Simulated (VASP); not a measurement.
# Self-consistent run: which k mesh is enough?

VASP 6.6.1, self-consistent run with PBE. Wanted: energy within 2 meV/atom.

For each material the setting was tightened step by step while the others stayed fixed. A value counts as enough if it and every tighter one keep the quantity within half of the tolerance of the tightest run.

| Material | k mesh (largest spacing, 1/Å) |
|---|---|
| Al (I4/mmm) | 19 × 19 × 19 (0.15) |
| Au (I4/mmm) | 15 × 15 × 15 (0.18) |
| Si (Imma) | 9 × 9 × 9 (0.22) |
| BAs (Imm2) | 10 × 10 × 10 (0.23) |
| BaTe (I4mm) | 6 × 6 × 6 (0.26) |
| PbTe (I4mm) | 5 × 5 × 5 (0.34) |

The spacing is the largest over the three reciprocal axes, with the factor 2π.

Timing: 6 timed runs behind this needed 8.7 to 45 min of wall time each (median 14 min), on one MPI rank of various AMD EPYC and Intel Xeon processors. The hosts were shared with other jobs, which can slow a run.
